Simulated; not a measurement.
AgI: what changed settings do

All trials start from this input:

```yaml
crystal:
  lattice:
    - [0.0, 3.0845, 3.0845]
    - [3.0845, 0.0, 3.0845]
    - [3.0845, 3.0845, 0.0]
  atoms:
    - { symbol: Ag, position: [0.0, 0.0, 0.0] }
    - { symbol: I, position: [0.5, 0.5, 0.5] }
basis:
  ecutwfc: 420
kpoints:
  mp_grid: { grid: [4, 4, 4] }
hamiltonian:
  xc: pbe
scf:
  occupations: { method: gaussian, width: 0.1 }
output:
  forces: true
  stress: true
  eigenvalues: true
```

Command:

```bash
dft run input.yaml --threads 1 --pin off --max-ram 1331MiB --backend cpu --events-out ev --progress --plain --runs-dir out
```

The run converges in 6 SCF iterations on 8 irreducible k-points: pressure 0.17 GPa, gap on the sampled k-points 0.72 eV.

Settings here are deliberately varied, not converged. Each trial's input is given as a difference from the reference's; energies are extrapolated to zero smearing where there is one, and pressure is positive in compression.

Question: Trial 1:

```diff
 basis:
-  ecutwfc: 420
+  ecutwfc: 170
 scf:
-  occupations: { method: gaussian, width: 0.1 }
+  occupations: { method: fixed }
```

What happens?

Answer: The run converges in 8 SCF iterations on 8 irreducible k-points: energy 31.92 eV per atom above the reference, pressure 1.44 GPa (unreliable at so low a cutoff), gap on the sampled k-points 1.34 eV. It warns that the cutoff lies under the recommended one, 420 eV for these potentials; that the bands looked metallic on the way.

Question: Trial 2:

```diff
 kpoints:
-  mp_grid: { grid: [4, 4, 4] }
+  mp_grid: { grid: [2, 2, 2] }
 scf:
-  occupations: { method: gaussian, width: 0.1 }
+  occupations: { method: fixed }
+  n_extra_bands: 2
```

How does this run end?

Answer: The run converges in 7 SCF iterations on 3 irreducible k-points: energy 567 meV per atom above the reference, pressure 6.28 GPa, gap on the sampled k-points 0.51 eV.

Time and hardware: 3 timed runs behind this (PBE single point; inputs of 2 atoms) took 1.3 to 2 s of wall time each, on one thread (processor not recorded). The program was a development build.
